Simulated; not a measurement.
# Band structure of ScH2

```yaml
crystal:
  lattice:
    - [0.00000, 2.39158, 2.39158]
    - [2.39158, 0.00000, 2.39158]
    - [2.39158, 2.39158, 0.00000]
  atoms:
    - { symbol: Sc, position: [0.00000, 0.00000, 0.00000] }
    - { symbol: H, position: [0.25000, 0.25000, 0.25000] }
    - { symbol: H, position: [0.75000, 0.75000, 0.75000] }
```

Atoms are numbered in the order listed.

The cell is COD entry 9009038, as deposited and not checked against the literature; nothing was relaxed.

Spin polarisation is left out, and whether a magnetic state lies lower isn't shown here.

Computed with DFT, PBE, all-electron LAPW, scalar-relativistic.

Sampling and basis: a Γ-centred 9×9×9 k mesh, Fermi–Dirac smearing of 0.03 eV, basis error target 1 meV/atom, no spin polarisation.

Points in fractions of the reciprocal vectors of this cell: Γ (0, 0, 0), X (0.5, 0, 0.5), U (0.625, 0.25, 0.625), K (0.375, 0.375, 0.75), L (0.5, 0.5, 0.5), W (0.5, 0.25, 0.75). The path joins them by straight lines in the order Γ–X–U–K–Γ–L–W–X; legs that retrace an earlier one aren't tabulated. Energies are in eV from the Fermi level.

List the levels at U between -20 and 2.5 eV.

-4.90, -4.55, -1.13.

List the levels at L between -20 and 2.5 eV.

-6.07, -4.40, 1.03 (×2).

List the levels at W between -20 and 2.5 eV.

-4.68 (×2), -0.96, 1.92.

What is the band gap?

none: with an odd electron count and no spin polarisation the bands can't all be full, a metal in this set-up (spin order or a larger cell could open a gap).

The run behind this (3 atoms in its input) needed 7 s on one thread (processor not recorded). The program was a development build.
